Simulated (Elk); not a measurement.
## LaSb: computed DOS

```cif
data_structure
_symmetry_space_group_name_H-M 'P 1'
_symmetry_Int_Tables_number 1
_cell_length_a 4.1705
_cell_length_b 4.1705
_cell_length_c 3.5037
_cell_angle_alpha 90.000
_cell_angle_beta 90.000
_cell_angle_gamma 90.000
_cell_volume 60.94
loop_
_atom_site_label
_atom_site_type_symbol
_atom_site_fract_x
_atom_site_fract_y
_atom_site_fract_z
_atom_site_occupancy
La1 La 0.00000 0.00000 0.00000 1
Sb1 Sb 0.50000 0.50000 0.50000 1
```

The runs use the primitive cell with vectors (4.170, 0.000, 0.000), (0.000, 4.170, 0.000), (0.000, 0.000, 3.504) Å, to which the k mesh refers.

The cell is the one relaxed in the Materials Project (mp-10177), not relaxed further here; entries there can be hypothetical.

No spin–orbit coupling, which matters for the heavy atoms here.

These are results of DFT, PBE, all-electron APW+lo, Dirac cores, scalar-relativistic bands in Elk 11.2.3 with local patches, not measurements.

Numerical set-up: a Γ-centred 7×7×8 k mesh, Fermi–Dirac smearing of 0.0816 eV, R·Kmax = 8 on the mean sphere radius, lmax = 10, no spin polarisation; local orbitals for empty d or f shells were added to the species files; no run of a second program bears this one out, and levels, gaps and moments can depend on Elk's basis and start.

States per eV and cell, averaged over 0.4 eV, from -9.8 to 5.9 eV, with energies (bin centres) from the Fermi level; empty bins are left out. The partial columns, the largest 4 alone, are parts inside the muffin-tin spheres by angular momentum, or the part between the spheres (interstitial), summed over atoms of an element.

```tsv
E (eV)	total	La f	interstitial	La d	Sb p
-9.7	0.46	0.00	0.16	0.00	0.00
-9.3	1.28	0.00	0.41	0.01	0.01
-8.9	1.45	0.00	0.44	0.02	0.01
-8.5	1.32	0.00	0.39	0.02	0.01
-8.1	0.52	0.00	0.15	0.01	0.00
-7.7	0.04	0.00	0.01	0.00	0.00
-4.7	0.01	0.00	0.00	0.00	0.00
-4.3	0.14	0.00	0.08	0.01	0.04
-3.9	0.62	0.00	0.35	0.03	0.19
-3.5	1.52	0.01	0.85	0.11	0.47
-3.1	2.22	0.02	1.23	0.18	0.67
-2.7	1.61	0.02	0.87	0.15	0.48
-2.3	1.68	0.03	0.88	0.16	0.52
-2.0	1.80	0.04	0.91	0.21	0.56
-1.6	1.35	0.04	0.66	0.16	0.43
-1.2	1.48	0.07	0.68	0.17	0.49
-0.8	1.48	0.08	0.67	0.26	0.41
-0.4	1.17	0.05	0.54	0.35	0.17
0.0	0.92	0.06	0.43	0.30	0.09
0.4	1.66	0.19	0.76	0.49	0.16
0.7	2.27	0.44	0.93	0.58	0.21
1.1	3.94	1.99	1.04	0.65	0.13
1.5	12.28	9.74	1.56	0.70	0.07
1.9	15.79	13.91	1.13	0.48	0.11
2.3	6.97	5.29	0.74	0.67	0.12
2.7	3.30	1.33	0.80	0.90	0.10
3.1	2.69	0.56	0.84	1.00	0.09
3.4	1.92	0.26	0.62	0.80	0.09
3.8	1.77	0.19	0.53	0.78	0.15
4.2	2.32	0.18	0.69	1.09	0.23
4.6	2.22	0.13	0.67	1.03	0.27
5.0	2.04	0.10	0.59	0.92	0.32
5.4	1.54	0.05	0.44	0.67	0.28
5.8	1.32	0.04	0.39	0.54	0.25
```

Task: Which of the resolved shells contributes most within 0.3 eV of the Fermi level?

Result: La d, with 31 % of all states there; Sb p follows with 10 %.

Time and hardware: the Elk run behind this (2 atoms in its input) took 67 s (wall time) on one thread of Arm Neoverse V2. Launch command: `OMP_NUM_THREADS=1 elk`. The host was shared, so the time is rough.
